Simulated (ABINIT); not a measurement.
The system is LaN.

```
La N
1.0
     4.45848    0.00000    0.00000
     0.00000    4.45848    0.00000
     0.00000    0.00000    3.75611
La N
2 2
Direct
  0.00000 0.50000 0.73851
  0.50000 0.00000 0.26149
  0.00000 0.00000 0.00000
  0.50000 0.50000 0.00000
```

The cell comes from a database or a generator and needn't be the stable form of this composition.

Base run:

| Property | Result |
| --- | --- |
| Program | ABINIT 10.8.3 (patched build) |
| Functional | PBEsol |
| Potentials or basis | JTH PAW PBE v2.0 |
| Cutoff | 707 eV |
| k mesh | 6 × 6 × 7 |
| Occupations | fermi-dirac, width 0.05 eV |
| Spin | no spin polarisation |

Its results: band gap on the k mesh 1.61 eV, indirect (least direct gap 1.88 eV); pressure -3.4 GPa; largest force 0.080 eV/Å.

Problem. The run is repeated on the same cell with these changes: functional from PBEsol to LDA; potentials or basis from JTH PAW PBE v2.0 to JTH PAW LDA v2.0. What comes out?

Solution. Band gap on the k mesh 1.61 eV, indirect (least direct gap 1.88 eV); pressure -5.9 GPa; largest force 0.183 eV/Å.

Caveats: spin-orbit coupling is left out, which moves the levels of the heavy elements; the PAW data sets were made with another functional, which shifts forces and pressure a little (some runs).

Wall time of the runs with 4 atoms in the input: LDA band structure, 2.1 min; PBEsol band structure, 2.2 min. They ran on one thread of AMD EPYC 9R45 (Zen 5). Launch command: `abinit run.abi > log 2>&1`. This isn't a like-for-like benchmark. The hosts were shared with other jobs, which can slow a run.
